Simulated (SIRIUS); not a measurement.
# CuO (Tenorite) (Cc) in SIRIUS: settings compared

The runs below take CuO (Tenorite) through single point, with RPBE, BLYP.

Everything below comes from runs of SIRIUS 7.12.0. Logs are shortened: lines on timing, memory, paths and dates and some standing lists are left out, and cuts for length are marked. The log counts tension as positive stress, the text compression.

## Step 1: Starting point

Symmetry: Cc, No. 9, monoclinic system. The conventional cell has a = 4.689 Å, b = 3.427 Å, c = 5.132 Å, α = 90.00°, β = 99.65°, γ = 90.00°. Cu (site symmetry 1) has 4 O at 1.91 to 2.02 Å as nearest neighbours. O (site symmetry 1) is surrounded by 4 Cu at 1.91 to 2.02 Å.

## Step 2: Single point, RPBE

The input, sirius.json:

```json
{
  "control": {
    "processing_unit": "cpu",
    "std_evp_solver_name": "lapack",
    "gen_evp_solver_name": "lapack",
    "verbosity": 2,
    "print_forces": true,
    "ortho_rf": true,
    "use_second_variation": true,
    "rmt_max": 3.0,
    "num_bands_to_print": 24,
    "save_wf": true
  },
  "parameters": {
    "electronic_structure_method": "full_potential_lapwlo",
    "xc_functionals": ["XC_GGA_X_RPBE", "XC_GGA_C_PBE"],
    "core_relativity": "dirac",
    "valence_relativity": "iora",
    "num_fv_states": 38,
    "smearing": "fermi_dirac",
    "smearing_width": 0.0018374661,
    "pw_cutoff": 26,
    "gk_cutoff": 5.07,
    "lmax_apw": 12,
    "lmax_rho": 8,
    "lmax_pot": 8,
    "num_mag_dims": 0,
    "auto_rmt": 0,
    "ngridk": [5, 5, 2],
    "shiftk": [0, 0, 0],
    "num_dft_iter": 80,
    "energy_tol": 1e-07,
    "density_tol": 1e-05,
    "use_symmetry": true
  },
  "settings": {"tol_ne": 1e-10},
  "iterative_solver": {"type": "exact"},
  "mixer": {"type": "anderson", "beta": 0.5, "max_history": 8},
  "unit_cell": {
    "lattice_vectors": [[4.4307463581, -3.2378567419, 0.0], [4.4307463581, 3.2378567419, 0.0], [-1.6262120467, 0.0, 9.5609491272]],
    "atom_types": ["Cu", "O"],
    "atom_files": {"Cu": "Cu.json", "O": "O.json"},
    "atoms": {
      "Cu": [[0.4968, 0.0032, 0.5], [0.0032, 0.4968, 0.0]],
      "O": [[0.4056, 0.5714, 0.7537], [0.5714, 0.4056, 0.2537]]
    }
  }
}
```

The input, Cu.json:

```json
{
  "name": "copper",
  "symbol": "Cu",
  "number": 29,
  "mass": 63.546,
  "rmin": 1e-06,
  "rmt": 2.13,
  "nrmt": 800,
  "rinf": 15.61,
  "core": "1s2s2p",
  "valence": [
    {"basis": [{"enu": 0.04, "dme": 0, "n": 0, "auto": 0}, {"enu": 0.04, "dme": 1, "n": 0, "auto": 0}]},
    {"l": 0, "n": 1, "basis": [{"enu": 0.14, "dme": 0, "n": 0, "auto": 0}]},
    {"l": 1, "n": 2, "basis": [{"enu": 0.14, "dme": 0, "n": 0, "auto": 0}]},
    {"l": 2, "n": 3, "basis": [{"enu": 0.14, "dme": 0, "n": 0, "auto": 0}]},
    {"l": 3, "n": 4, "basis": [{"enu": 0.14, "dme": 0, "n": 0, "auto": 0}]}
  ],
  "lo": [
    {"l": 0, "basis": [{"enu": 0.14, "dme": 0, "n": 0, "auto": 0}, {"enu": 0.14, "dme": 1, "n": 0, "auto": 0}]},
    {
      "l": 0,
      "basis": [{"enu": -3.8659, "dme": 0, "n": 3, "auto": 1}, {"enu": -3.8659, "dme": 1, "n": 3, "auto": 1}]
    },
    {
      "l": 0,
      "basis": [{"enu": -3.8659, "dme": 1, "n": 3, "auto": 1}, {"enu": 0.14, "dme": 0, "n": 0, "auto": 0}]
    },
    {"l": 0, "basis": [{"enu": 0.14, "dme": 0, "n": 0, "auto": 0}, {"enu": 3.6666, "dme": 0, "n": 0, "auto": 0}]},
    {"l": 1, "basis": [{"enu": 0.14, "dme": 0, "n": 0, "auto": 0}, {"enu": 0.14, "dme": 1, "n": 0, "auto": 0}]},
    {
      "l": 1,
      "basis": [{"enu": -2.3253, "dme": 0, "n": 3, "auto": 1}, {"enu": -2.3253, "dme": 1, "n": 3, "auto": 1}]
    },
    {
      "l": 1,
      "basis": [{"enu": -2.3253, "dme": 1, "n": 3, "auto": 1}, {"enu": 0.14, "dme": 0, "n": 0, "auto": 0}]
    },
    {"l": 1, "basis": [{"enu": 0.14, "dme": 0, "n": 0, "auto": 0}, {"enu": 4.1956, "dme": 0, "n": 0, "auto": 0}]},
    {"l": 2, "basis": [{"enu": 0.14, "dme": 0, "n": 0, "auto": 0}, {"enu": 0.14, "dme": 1, "n": 0, "auto": 0}]},
    {"l": 2, "basis": [{"enu": 0.14, "dme": 1, "n": 0, "auto": 0}, {"enu": 0.14, "dme": 2, "n": 0, "auto": 0}]},
    {"l": 2, "basis": [{"enu": 0.14, "dme": 0, "n": 0, "auto": 0}, {"enu": 3.5785, "dme": 0, "n": 0, "auto": 0}]},
    {"l": 3, "basis": [{"enu": 0.14, "dme": 0, "n": 0, "auto": 0}, {"enu": 0.14, "dme": 1, "n": 0, "auto": 0}]},
    {"l": 3, "basis": [{"enu": 0.14, "dme": 0, "n": 0, "auto": 0}, {"enu": 3.9752, "dme": 0, "n": 0, "auto": 0}]}
  ],
  "free_atom": [... radial grid and density of the free atom, the start of the SCF ...]
}
```

The input, O.json:

```json
{
  "name": "oxygen",
  "symbol": "O",
  "number": 8,
  "mass": 15.9994,
  "rmin": 1e-06,
  "rmt": 1.42,
  "nrmt": 800,
  "rinf": 11.55,
  "core": "1s",
  "valence": [
    {"basis": [{"enu": 0.04, "dme": 0, "n": 0, "auto": 0}, {"enu": 0.04, "dme": 1, "n": 0, "auto": 0}]},
    {"l": 0, "n": 1, "basis": [{"enu": -0.0771, "dme": 0, "n": 0, "auto": 0}]},
    {"l": 1, "n": 2, "basis": [{"enu": 0.14, "dme": 0, "n": 0, "auto": 0}]},
    {"l": 2, "n": 3, "basis": [{"enu": 0.14, "dme": 0, "n": 0, "auto": 0}]},
    {"l": 3, "n": 4, "basis": [{"enu": 0.14, "dme": 0, "n": 0, "auto": 0}]}
  ],
  "lo": [
    {
      "l": 0,
      "basis": [{"enu": -0.0771, "dme": 0, "n": 0, "auto": 0}, {"enu": -0.0771, "dme": 1, "n": 0, "auto": 0}]
    },
    {
      "l": 0,
      "basis": [{"enu": -0.0771, "dme": 1, "n": 0, "auto": 0}, {"enu": -0.0771, "dme": 2, "n": 0, "auto": 0}]
    },
    {
      "l": 0,
      "basis": [{"enu": -0.0771, "dme": 0, "n": 0, "auto": 0}, {"enu": 5.8741, "dme": 0, "n": 0, "auto": 0}]
    },
    {"l": 1, "basis": [{"enu": 0.14, "dme": 0, "n": 0, "auto": 0}, {"enu": 0.14, "dme": 1, "n": 0, "auto": 0}]},
    {"l": 1, "basis": [{"enu": 0.14, "dme": 1, "n": 0, "auto": 0}, {"enu": 0.14, "dme": 2, "n": 0, "auto": 0}]},
    {"l": 1, "basis": [{"enu": 0.14, "dme": 0, "n": 0, "auto": 0}, {"enu": 6.9839, "dme": 0, "n": 0, "auto": 0}]},
    {"l": 2, "basis": [{"enu": 0.14, "dme": 0, "n": 0, "auto": 0}, {"enu": 0.14, "dme": 1, "n": 0, "auto": 0}]},
    {"l": 2, "basis": [{"enu": 0.14, "dme": 1, "n": 0, "auto": 0}, {"enu": 0.14, "dme": 2, "n": 0, "auto": 0}]},
    {"l": 2, "basis": [{"enu": 0.14, "dme": 0, "n": 0, "auto": 0}, {"enu": 7.8766, "dme": 0, "n": 0, "auto": 0}]},
    {"l": 3, "basis": [{"enu": 0.14, "dme": 0, "n": 0, "auto": 0}, {"enu": 0.14, "dme": 1, "n": 0, "auto": 0}]}
  ],
  "free_atom": [... radial grid and density of the free atom, the start of the SCF ...]
}
```

The input, sirius_start.json:

```json
{
  "control": {
    "processing_unit": "cpu",
    "std_evp_solver_name": "lapack",
    "gen_evp_solver_name": "lapack",
    "verbosity": 1,
    "print_forces": false,
    "ortho_rf": true,
    "use_second_variation": true,
    "rmt_max": 3.0,
    "num_bands_to_print": 24,
    "save_wf": false
  },
  "parameters": {
    "electronic_structure_method": "full_potential_lapwlo",
    "xc_functionals": ["XC_LDA_X", "XC_LDA_C_PW"],
    "core_relativity": "dirac",
    "valence_relativity": "iora",
    "num_fv_states": 38,
    "smearing": "fermi_dirac",
    "smearing_width": 0.0055123983,
    "pw_cutoff": 26,
    "gk_cutoff": 4.06,
    "lmax_apw": 12,
    "lmax_rho": 8,
    "lmax_pot": 8,
    "num_mag_dims": 0,
    "auto_rmt": 0,
    "ngridk": [2, 2, 1],
    "shiftk": [0, 0, 0],
    "num_dft_iter": 30,
    "energy_tol": 0.01,
    "density_tol": 0.05,
    "use_symmetry": true
  },
  "settings": {"tol_ne": 1e-10},
  "iterative_solver": {"type": "exact"},
  "mixer": {"type": "anderson", "beta": 0.5, "max_history": 8},
  "unit_cell": {
    "lattice_vectors": [[4.4307463581, -3.2378567419, 0.0], [4.4307463581, 3.2378567419, 0.0], [-1.6262120467, 0.0, 9.5609491272]],
    "atom_types": ["Cu", "O"],
    "atom_files": {"Cu": "Cu.json", "O": "O.json"},
    "atoms": {
      "Cu": [[0.4968, 0.0032, 0.5], [0.0032, 0.4968, 0.0]],
      "O": [[0.4056, 0.5714, 0.7537], [0.5714, 0.4056, 0.2537]]
    }
  }
}
```

Potentials or basis: all-electron FP-LAPW, apw+lo standard.

Started as:

```bash
$ OMP_NUM_THREADS=2 sirius.scf --input=sirius_start.json --output=start.json
$ OMP_NUM_THREADS=2 sirius.scf --input=sirius.json --output=output.json --task=1
```

Output:

```text
[info] SIRIUS version : 7.12.0
[info] number of MPI ranks           : 1
[info] MPI grid                      : 1 1
[info] maximum number of OMP threads : 2
[fft] FFT context for density and potential
[fft] =====================================
[fft]   plane wave cutoff                     : 26
[fft]   grid size                             : 48 48 90   total : 207360
[fft]   grid limits                           : -23 24   -23 24   -44 45
[fft]   number of G-vectors within the cutoff : 81529
[fft]   number of G-shells                    : 20961
[fft] FFT context for coarse grid
[fft] =====================================
[fft]   plane wave cutoff                     : 10.14
[fft]   grid size                             : 20 20 36   total : 14400
[fft]   grid limits                           : -9 10   -9 10   -17 18
[fft]   number of G-vectors within the cutoff : 4803
[fft]   number of G-shells                    : 1291
[unit cell] lattice vectors
[unit cell]   a1 :       4.4307463581     -3.2378567419      0.0000000000
[unit cell]   a2 :       4.4307463581      3.2378567419      0.0000000000
[unit cell]   a3 :      -1.6262120467      0.0000000000      9.5609491272
[unit cell] reciprocal lattice vectors
[unit cell]   b1 :       0.7090436689     -0.9702691947      0.1206005116
[unit cell]   b2 :       0.7090436689      0.9702691947      0.1206005116
[unit cell]   b3 :      -0.0000000000      0.0000000000      0.6571717121
[unit cell] unit cell volume :       274.32508460 [a.u.^3]
[unit cell] 1/sqrt(omega)    :         0.06037640
[unit cell] MT volume        :       104.94498637 (38.26%)
[unit cell] IT volume        :       169.38009823 (61.74%)
[unit cell] number of atom types : 2
[unit cell] type id : 0 symbol : Cu mt_radius :   2.130000 num_atoms : 2
[unit cell] type id : 1 symbol :  O mt_radius :   1.420000 num_atoms : 2
[unit cell] total number of atoms : 4
[unit cell] number of symmetry classes : 2
[unit cell] atom id  type id  class id             position                      vector_field
[unit cell] ------------------------------------------------------------------------------------------
[unit cell]      0        0        0      0.49680   0.00320   0.50000      0.00000   0.00000   0.00000
[unit cell]      1        0        0      0.00320   0.49680   0.00000      0.00000   0.00000   0.00000
[... 337 lines left out ...]
[generate_core_charge_density] atom class : 0
[generate_core_charge_density]   n,l,k : 1 0 1  energy :        -324.93972404
[generate_core_charge_density]   n,l,k : 2 0 1  energy :         -38.73612209
[generate_core_charge_density]   n,l,k : 2 1 1  energy :         -33.88496606
[generate_core_charge_density]   n,l,k : 2 1 2  energy :         -33.13181122
[generate_core_charge_density] atom class : 1
[generate_core_charge_density]   n,l,k : 1 0 1  energy :         -18.40910313
[find] Total energy                   :   -3461.01874761 (Ha),   -6922.03749523 (Ry)
[find] iteration : 1, RMS (target) : 1.7286e-01 (1.0000e-05) , energy difference (target) : -1.5688e-04 (1.0000e-07)
[find] Total energy                   :   -3461.01861569 (Ha),   -6922.03723138 (Ry)
[find] iteration : 2, RMS (target) : 4.2419e-02 (1.0000e-05) , energy difference (target) : 1.3192e-04 (1.0000e-07)
[find] Total energy                   :   -3461.01884321 (Ha),   -6922.03768642 (Ry)
[... 22 lines left out ...]
[find] valence_eval_sum               :     -42.01082175
[find] core_eval_sum                  :   -1928.78610825
[find] kinetic energy                 :    3517.11770457
[find] enuc                           :   -4180.25838360
[find] <rho|V^{XC}>                   :    -197.82240658
[find] <rho|E^{XC}>                   :    -152.83223507
[find] <mag|B^{XC}>                   :       0.00000000
[find] <rho|V^{H}>                    :   -5290.09222802
[find] smearing (-TS)                 :      -0.00074967
[find] SCF correction                 :       0.00003299
[find] Total energy                   :   -3461.01899513 (Ha),   -6922.03799026 (Ry)
[find] Free energy (E-TS)             :   -3461.01974481 (Ha),   -6922.03948961 (Ry)
[find] band gap (eV)                  :       0.00000000
[find] Efermi                         :       0.23736053
[find] iteration : 8, RMS (target) : 3.7228e-06 (1.0000e-05) , energy difference (target) : -3.1660e-08 (1.0000e-07)
[find] converged after 9 SCF iterations!
[find] Charges and magnetic moments
[find] --------------------------------------------------------------------------------
[find] atom      charge    core leakage
[find] --------------------------------------------------------------------------------
[find]    0   27.625882    4.506326e-13
[find]    1   27.625882    4.506326e-13
[find]    2    6.536634    9.794490e-07
[find]    3    6.536634    9.794490e-07
[find] total core leakage    : 1.95889887e-06
[find] interstitial charge   : 5.674965
[find] total charge          : 73.999996
[find] Energy
[find] --------------------------------------------------------------------------------
[find] valence_eval_sum               :     -42.01082175
[find] core_eval_sum                  :   -1928.78610825
[find] kinetic energy                 :    3517.11770457
[find] enuc                           :   -4180.25838360
[find] <rho|V^{XC}>                   :    -197.82240658
[find] <rho|E^{XC}>                   :    -152.83223507
[find] <mag|B^{XC}>                   :       0.00000000
[find] <rho|V^{H}>                    :   -5290.09222802
[find] smearing (-TS)                 :      -0.00074967
[find] SCF correction                 :       0.00003299
[find] Total energy                   :   -3461.01899513 (Ha),   -6922.03799026 (Ry)
[find] Free energy (E-TS)             :   -3461.01974481 (Ha),   -6922.03948961 (Ry)
[find] band gap (eV)                  :       0.00000000
[find] Efermi                         :       0.23736053
[ground_state]
[ground_state] ==== total Forces in Ha/bohr =====
[ground_state] atom:    0, force:      -0.0125699     -0.0070423      0.0045250
[ground_state] atom:    1, force:      -0.0125699      0.0070423      0.0045250
[ground_state] atom:    2, force:       0.0126033     -0.0058262     -0.0045818
[ground_state] atom:    3, force:       0.0126033      0.0058262     -0.0045818
[ground_state] ==== contribution from density =====
[ground_state] atom:    0, force:      -0.0720508     -0.0787222      0.0443420
[ground_state] atom:    1, force:      -0.0720508      0.0787222      0.0443420
[ground_state] atom:    2, force:       0.0136978      0.0250685     -0.0045071
[ground_state] atom:    3, force:       0.0136978     -0.0250685     -0.0045071
[ground_state] ==== contribution from Hartree potential =====
[ground_state] atom:    0, force:       0.0279054      0.0496697     -0.0255361
[ground_state] atom:    1, force:       0.0279054     -0.0496697     -0.0255361
[ground_state] atom:    2, force:       0.0227225      0.0507167     -0.0124495
[ground_state] atom:    3, force:       0.0227225     -0.0507167     -0.0124495
[ground_state] ==== contribution from IBS =====
[ground_state] atom:    0, force:       0.0315755      0.0220103     -0.0142809
[ground_state] atom:    1, force:       0.0315755     -0.0220103     -0.0142809
[ground_state] atom:    2, force:      -0.0238170     -0.0816113      0.0123748
[ground_state] atom:    3, force:      -0.0238170      0.0816113      0.0123748
```

It took 2.2 min on 2 threads of Arm Neoverse V2, shared host; peak memory 0.79 GiB.

Results:

```yaml
Free_energy: -94179.1451 eV
Largest_force: 0.777 eV/Å
Band_gap_on_the_k_mesh: none (metal or under the smearing width)
All_electrons_inside_the_program's_atomic_spheres: Cu 27.63; O 6.54 (radii Cu 2.13, O 1.42 bohr)
```

Forces on the atoms (eV/Å):
```
Cu  -0.646 -0.362  0.233
Cu  -0.646  0.362  0.233
O    0.648 -0.300 -0.236
O    0.648  0.300 -0.236
```

Levels at points of the mesh, in eV from the Fermi level:
```tsv
k point	band 22	band 23	band 24	band 25	band 26	band 27	band 28	band 29
(0.00, 0.00, 0.00)	-2.17	-2.08	-1.60	0.24	0.96	1.76	6.11	8.22
(0.00, 0.00, 0.50)	-2.18	-1.44	-1.44	0.29	0.29	3.98	3.98	11.77
```

Caveat: the k mesh is coarse (spacing up to 0.62 Å⁻¹), so the values aren't converged; the run has no spin polarisation; semilocal functionals often make such compounds metallic where correlation or magnetic order opens a gap, which also shifts bond lengths.

## Step 3: Single point, BLYP

Changes to sirius.json since step 2:

```diff
@@ -15,3 +15,3 @@
     "electronic_structure_method": "full_potential_lapwlo",
-    "xc_functionals": ["XC_GGA_X_RPBE", "XC_GGA_C_PBE"],
+    "xc_functionals": ["XC_GGA_X_B88", "XC_GGA_C_LYP"],
     "core_relativity": "dirac",
```

Cu.json is that of step 2.

O.json is that of step 2.

sirius_start.json is that of step 2.

Potentials or basis: all-electron FP-LAPW, apw+lo standard.

Started as:

```bash
$ OMP_NUM_THREADS=2 sirius.scf --input=sirius_start.json --output=start.json
$ OMP_NUM_THREADS=2 sirius.scf --input=sirius.json --output=output.json --task=1
```

Run time: 2.2 min. Hardware: 2 threads of Arm Neoverse V2, shared host; peak memory 0.79 GiB.

Results (log left out):

```
Free energy                                       : -94187.4901 eV
Largest force                                     : 0.795 eV/Å
Band gap on the k mesh                            : none (metal or under the smearing width)
All electrons inside the program's atomic spheres : Cu 27.64; O 6.55 (radii Cu 2.13, O 1.42 bohr)
```

Forces in eV/Å, atoms in the order of the input:
```
Cu  -0.665 -0.364  0.240
Cu  -0.665  0.364  0.240
O    0.670 -0.319 -0.245
O    0.670  0.319 -0.245
```

Levels at points of the mesh, in eV from the Fermi level:
```
           k point  band 22  band 23  band 24  band 25  band 26  band 27  band 28  band 29
(0.00, 0.00, 0.00)    -2.23    -2.13    -1.68     0.24     0.95     1.86     6.33     8.17
(0.00, 0.00, 0.50)    -2.24    -1.47    -1.47     0.28     0.28     4.07     4.07    11.85
```

Caveat: the k mesh is coarse (spacing up to 0.62 Å⁻¹), so the values aren't converged; the run has no spin polarisation; semilocal functionals often make such compounds metallic where correlation or magnetic order opens a gap, which also shifts bond lengths.
